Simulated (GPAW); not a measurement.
NbB2:

```
CELL_PARAMETERS angstrom
3.08600 0.00000 0.00000
-1.54300 2.67255 0.00000
0.00000 0.00000 3.30600
ATOMIC_POSITIONS crystal
Nb 0.00000 0.00000 0.00000
B 0.66667 0.33333 0.50000
B 0.33333 0.66667 0.50000
```

```yaml
Program: GPAW 26.7.0
Task: relaxation of cell and atoms
Functional: PBEsol
Dispersion: D3(BJ)+ATM
Potentials_or_basis: PAW data sets generated in the run's folder for this functional
Cutoff: 800 eV
Basis: pw
k_mesh: 7 × 7 × 6
Occupations: fermi-dirac, width 0.05 eV
Spin: no spin polarisation
```

At the start: pressure -6.2 GPa; volume 9.09 Å³/atom.

Question: Where does the relaxation end?

Answer: Over 6 steps the energy falls by 3.5 meV/atom and the volume is 8.91 Å³/atom (-2.0 %); space group P6/mmm (No. 191, to 0.05 Å).

The path:
| step | energy change (eV) | largest force (eV/Å) | pressure (GPa) | volume (Å³) |
| --- | --- | --- | --- | --- |
| 1 | 0.0000 | 0.0000 | -6.19 | 27.27 |
| 2 | -0.0045 | 0.0000 | -4.72 | 27.13 |
| 3 | -0.0103 | 0.0000 | 0.12 | 26.70 |
| 4 | -0.0103 | 0.0000 | 0.03 | 26.71 |
| 5 | -0.0104 | 0.0000 | -0.18 | 26.73 |
| 6 | -0.0104 | 0.0000 | -0.12 | 26.72 |

Final structure:
```
Nb B
1.0
     3.06882    0.00000    0.00000
    -1.53441    2.65767    0.00000
     0.00000    0.00000    3.27615
Nb B
1 2
Direct
  0.00000 0.00000 0.00000
  0.66667 0.33333 0.50000
  0.33333 0.66667 0.50000
```

Caveat: the real-space grid changes only in steps as the cell moves; pairwise dispersion overbinds metals, which lowers pressure and volume.

Cost: the GPAW run behind this (3 atoms in its input) took 1.7 min on one thread of Arm Neoverse V1. The host was shared, so the time is rough.
